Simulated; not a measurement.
Here is a calculation.

File input.yaml:

```yaml
crystal:
  lattice:
    - [0.0, 3.251, 3.251]
    - [3.251, 0.0, 3.251]
    - [3.251, 3.251, 0.0]
  atoms:
    - { symbol: Au, position: [0.0, 0.0, 0.0] }
    - { symbol: In, position: [0.75, 0.75, 0.75] }
    - { symbol: In, position: [0.25, 0.25, 0.25] }
hamiltonian:
  xc: pbe
  pseudopotentials: { kind: paw }
kpoints:
  mp_grid: { grid: [7, 7, 7] }
scf:
  occupations: { method: gaussian, width: 0.019 }
output:
  forces: true
  stress: true
  eigenvalues: true
```

Potentials or basis: built-in PAW.

The run is started by

```bash
$ dft run input.yaml --threads 2 --pin off --max-ram 5632MiB --backend cpu --events-out ev --progress --plain --runs-dir out
```

Question: What does it give for the band gap on the k mesh?

Answer: None (metal or under the smearing width).

Question: What does it give for the pressure?

Answer: 5.6 GPa.

The run has no spin-orbit coupling, so splittings on Au are missing.

A run of the PBE single point behind this (3 atoms in its input) took 1.6 s of wall time on 2 threads of Arm Neoverse V1, with a peak memory of 0.35 GiB. The host was shared, so the time is rough. The program was a development build.
